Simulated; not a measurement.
HfS3: band structure with LDA

**What was measured.**

From “Insulator-to-superconductor transition in quasi-one-dimensional HfS3 under pressure”, 2021, arxiv:2111.02060, for a bulk crystal of HfS3: band gap 2.45 eV (optical).

Crystal: HfS3.

```
Hf S
1.0
     5.13401    0.00000    0.00000
     0.00000    3.59888    0.00000
    -1.20588    0.00000    9.08945
Hf S
2 6
Direct
  0.71442 0.25000 0.34864
  0.28558 0.75000 0.65136
  0.47284 0.75000 0.17805
  0.52716 0.25000 0.82195
  0.76230 0.75000 0.55190
  0.23770 0.25000 0.44810
  0.12427 0.25000 0.82182
  0.87573 0.75000 0.17818
```

The cell is a database's computed one.

```
Program             : unnamed code
Task                : band structure
Functional          : LDA
Potentials or basis : all-electron LAPW, scalar-relativistic
Cutoff              : 259 eV (chosen from the basis error)
Basis error allowed : 0.002 eV/atom
k mesh              : 5 × 7 × 3
Occupations         : fermi-dirac, width 0.05 eV
Spin                : no spin polarisation
```

The pressure is -3.9 GPa and the largest force is 0.291 eV/Å. The band gap on the k mesh is 0.94 eV, indirect (least direct gap 0.98 eV). The band gap along the path is 0.95 eV, indirect (least direct gap 0.97 eV).

Forces in eV/Å, atoms in the order of the input:
```
Hf   0.003  0.000  0.032
Hf  -0.003  0.000 -0.032
S   -0.197  0.000  0.186
S    0.197  0.000 -0.186
S   -0.005  0.000 -0.013
S    0.005  0.000  0.013
S   -0.198  0.000 -0.214
S    0.198  0.000  0.214
```

Stress tensor (GPa, compression positive):
```
-3.80  0.00  0.02
 0.00 -4.35  0.00
 0.02  0.00 -3.65
```

Levels at the corners of the path, in eV from the valence-band top:
| point | band 82 | band 83 | band 84 | band 85 | band 86 | band 87 |
| --- | --- | --- | --- | --- | --- | --- |
| Γ | -0.29 | -0.11 | 0.00 | 1.02 | 1.67 | 3.67 |
| Y | -0.30 | -0.16 | -0.03 | 0.95 | 1.75 | 3.65 |
| H | -0.48 | -0.23 | -0.21 | 1.40 | 1.53 | 1.74 |
| C | -0.56 | -0.24 | -0.21 | 1.38 | 1.55 | 1.75 |
| E | -1.56 | -1.09 | -1.09 | 1.75 | 1.75 | 3.53 |
| M1 | -1.55 | -1.08 | -1.08 | 1.78 | 1.78 | 3.48 |
| A | -1.62 | -0.99 | -0.99 | 1.74 | 1.74 | 3.46 |
| X | -0.22 | -0.20 | -0.15 | 1.37 | 1.56 | 1.72 |

It took 64 s on 4 threads of AMD EPYC 7R43 64-Core Processor (Zen 3), with other jobs on the host, peak memory 1 GiB.

Measured gap of HfS3: 2.45 eV (optical; “Insulator-to-superconductor transition in quasi-one-dimensional HfS3 under pressure”, 2021, arxiv:2111.02060). This calculation gives 0.95 eV (-1.50 eV). So large a miss can be the level of theory's own, or it may mean another phase, state or a wrong row. Spin-orbit coupling on Hf is left out. The value is that of LDA, without temperature or zero-point motion. Semilocal functionals fall short of measured gaps as a rule. The cell is a database's relaxed one, not the measured one, which moves gaps too.

Caveat: spin-orbit coupling is left out, which moves the levels of the heavy elements.
